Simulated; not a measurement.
Cr2C:

```
CELL_PARAMETERS angstrom
2.81554 0.00000 0.00000
-1.40777 2.43833 0.00000
0.00000 0.00000 4.23092
ATOMIC_POSITIONS crystal
Cr 0.33333 0.66667 0.75329
Cr 0.66667 0.33333 0.24671
C 0.00000 0.00000 0.50000
```

The cell comes from a database or a generator and needn't be the stable form of this composition.

Base run:

| Item | Value |
| --- | --- |
| Program | unnamed code |
| Functional | PBEsol |
| Potentials or basis | built-in PAW |
| Cutoff | 420 eV (not typed: the program's choice for these potentials) |
| k mesh | 9 × 9 × 5 |
| Occupations | fermi-dirac, width 0.05 eV |
| Spin | collinear spin, ferromagnetic start |
| Starting moments | [1.5, 1.5, 0.0] μB |
| Fixed moment | 3 μB |

Its results: pressure 10.3 GPa; site moments Cr +1.23; C -0.07 μB; largest force 0.133 eV/Å.

Task: After a change of settings the same cell gave: pressure 46.6 GPa; site moments Cr +2.25; C -0.08 μB; largest force 0.080 eV/Å. Which change was it?
A. fixed moment from 3 μB to 12 μB; moments at the start from [1.5, 1.5, 0.0] to [6.0, 6.0, 0.0]
B. fixed moment from 3 μB to 6 μB; moments at the start from [1.5, 1.5, 0.0] to [3.0, 3.0, 0.0]
C. fixed moment from 3 μB to 9 μB; moments at the start from [1.5, 1.5, 0.0] to [4.5, 4.5, 0.0]
D. fixed moment from 3 μB to 7.5 μB; moments at the start from [1.5, 1.5, 0.0] to [3.75, 3.75, 0.0]

Result: B.

Caveats: the total moment is fixed, so each spin has its own Fermi level; the PAW data sets come from PBE, with cores solved anew for the run's functional, which leaves a small shift of forces and pressure; the thresholds are loose for stress; the pressure on the cell as given is tens of GPa (some runs).

Time and hardware: 7 timed runs behind this (PBEsol single point; inputs of 3 atoms) took 1.7 to 2.5 s of wall time each (median 1.8 s), on 2 threads of AMD EPYC 7R13 (Zen 3). Launch command: `dft run input.yaml --threads 2 --pin off --max-ram 5632MiB --backend cpu --events-out ev --progress --plain --runs-dir out`. The hosts were shared, so the times are rough. The program was a development build.
